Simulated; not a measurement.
Ni$_{3}$Si: strain energy, fitted

Ni$_{3}$Si, Pm-3m, a = 3.461 Å. The structure is a COD entry; whether it is the stable form wasn't checked. The program: PBEsol, PAW, 420 eV, Γ-centred 16×16×16 mesh on 4 atoms, Gaussian smearing 0.10 eV; no spin polarisation. Series: equal strain along all axes, cell held, atoms fixed by symmetry; x is the strain in per cent. y is the free energy over the unstrained cell, V0 = 10.367 Å³/atom.

```
x (%) y (meV/atom)
 -4.5             ?
 -3.0         70.17
 -1.5         16.49
  0.0          0.00
  1.5         15.04
  3.0         56.70
  4.5        120.70
```

Task: Fit y = c2 x² + c3 x³ to the other rows, turn c2 into a modulus, and predict the missing energy.

Result: Least squares on the rows shown. y = 7.0551 x² − 0.24410 x³. In eV per unit strain² c2 is 70.55; the stiffness is B for this strain (E = 9/2 B V0 ε², shape held): 2 × 70.55 × 160.2 / (9 × 10.367) = 242 GPa. At x = -4.5 the fit asked for gives 165.11 meV/atom. The run gave 167.49 meV/atom, so the fit is 2.38 meV/atom too low, 1.4 % of the span of the series, against an rms of 0.14 meV/atom on the fitted rows. The row lies outside the fitted range. With a term in x⁴ added, a fit to the same known rows predicts 166.13 meV/atom, which recovers part of the miss; the known rows don't hold the rest.

Run times: 7 of the runs behind this (PBEsol single point; inputs of 4 atoms) took 10 to 15 s of wall time each (median 12 s), on one thread of Arm Neoverse V1 or Arm Neoverse V2. Launch command: `dft run input.yaml --threads 1 --pin off --max-ram 2560MiB --backend cpu --events-out ev --progress --plain --runs-dir out`. The hosts were shared, so the times are rough. The program was a development build.
